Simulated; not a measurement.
Single points with r2SCAN, PAW, spin-restricted, at the geometries given.

Task: Which of them gave these results: no gap, pressure 5.0 GPa, largest force 1.31 eV/Å, largest positive Bader charge +0.98 e?
A.
LuB2Os3 (500 eV, 6×6×8 mesh on the cell that ran, as a rule the primitive one, gaussian 0.0135 eV)
```
B Os Lu
1.0
     5.48434    0.00000    0.00000
    -2.74217    4.74958    0.00000
     0.00000    0.00000    3.08048
B Os Lu
2 3 1
Direct
  0.33330 0.66670 0.00000
  0.66660 0.33330 0.00000
  0.50000 0.00000 0.50000
  0.50000 0.50000 0.50000
  0.00000 0.50000 0.50000
  0.00000 0.00000 0.00000
```
B.
Be5Tl (500 eV, 9×9×9 mesh on the cell that ran, as a rule the primitive one, fermi-dirac 0.1 eV)
Space group F-43m (No. 216). a = 6.443 Å, b = 6.443 Å, c = 6.443 Å, α = 90.00°, β = 90.00°, γ = 90.00°
| atom | site | symmetry | x | y | z |
| --- | --- | --- | --- | --- | --- |
| Be | 16e | .3m | 0.1250 | 0.3750 | 0.1250 |
| Tl | 4a | -43m | 0.0000 | 0.0000 | 0.0000 |
| Be | 4d | -43m | 0.2500 | 0.2500 | 0.7500 |
C.
SiI2 (500 eV, 4×3×3 mesh on the cell that ran, as a rule the primitive one, cold 0.0937 eV)
```cif
data_structure
_symmetry_space_group_name_H-M 'P 1'
_symmetry_Int_Tables_number 1
_cell_length_a 4.3929
_cell_length_b 6.9365
_cell_length_c 7.2339
_cell_angle_alpha 80.750
_cell_angle_beta 73.850
_cell_angle_gamma 81.780
_cell_volume 207.85
loop_
_atom_site_label
_atom_site_type_symbol
_atom_site_fract_x
_atom_site_fract_y
_atom_site_fract_z
_atom_site_occupancy
Si1 Si 0.60700 0.13950 0.96280 1
Si2 Si 0.39300 0.86050 0.03720 1
I1 I 0.44239 0.22834 0.66245 1
I2 I 0.55761 0.77166 0.33755 1
I3 I 0.18239 0.30850 0.19424 1
I4 I 0.81761 0.69150 0.80576 1
```

Result: C. The others gave LuB2Os3: no gap, -5.5 GPa; Be5Tl: no gap, 0.5 GPa.

Origins: LuB2Os3, a database entry at a rescaled volume; SiI2, a known structure type with other elements, at an estimated volume; Be5Tl, a known structure type with other elements, at an estimated volume. Caveats for one or more cells: the k mesh is coarse if the cell is a metal.

Run times: 3 timed runs behind this (inputs of 6 atoms) took 64 s to 13 min of wall time each, on one thread (processor not recorded). The program was a development build.
